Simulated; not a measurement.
## BaMoO3 under changes of volume

One of the cells (13.270 Å³/atom); the others are scaled copies at fixed shape and fractional positions:

```
Ba Mo O
1.0
     4.04840    0.00000    0.00000
     0.00000    4.04840    0.00000
     0.00000    0.00000    4.04840
Ba Mo O
1 1 3
Direct
  0.50000 0.50000 0.50000
  0.00000 0.00000 0.00000
  0.50000 0.00000 0.00000
  0.00000 0.00000 0.50000
  0.00000 0.50000 0.00000
```

The cell comes from a database or a generator and needn't be the stable form of this composition.

| Property | Result |
| --- | --- |
| Program | unnamed code |
| Functional | PBE |
| Potentials or basis | built-in PAW |
| Cutoff | 420 eV (not typed: the program's choice for these potentials) |
| k mesh | 7 × 7 × 7 |
| Occupations | fermi-dirac, width 0.05 eV |
| Spin | no spin polarisation |

| volume (Å³/atom) | energy over the lowest point (meV/atom) | pressure (GPa) |
| --- | --- | --- |
| 12.474 | 38.66 | 14.8 |
| 12.739 | 18.39 | 9.9 |
| 13.005 | 5.80 | 5.6 |
| 13.270 | 0.00 | 1.7 |
| 13.536 | ? | ? |
| 13.801 | 5.95 | -4.9 |
| 14.066 | 16.52 | -7.7 |

Problem. What does the run at 13.536 Å³/atom give?

Solution. Energy over the lowest point 0.24 meV/atom; pressure -1.8 GPa.

Worked out: A Birch-Murnaghan fit of order 3 (a polynomial in V^(-2/3)) to the other rows has its minimum at 13.39 Å³/atom with B0 = V·E''(V) = 176 GPa and B' = 4.7. It gives 0.27 meV/atom at 13.536 Å³/atom, against the run's 0.24, and -dE/dV = -1.9 GPa, against -1.8.

Energies are extrapolated to zero smearing.

Run times: 7 timed runs behind this (PBE single point; inputs of 5 atoms) took 1.4 to 1.5 s of wall time each (median 1.4 s), on 2 threads of Arm Neoverse V1. Launch command: `dft run input.yaml --threads 2 --pin off --max-ram 5120MiB --backend cpu --events-out ev --progress --plain --runs-dir out`. The hosts were shared, and the program was a development build.
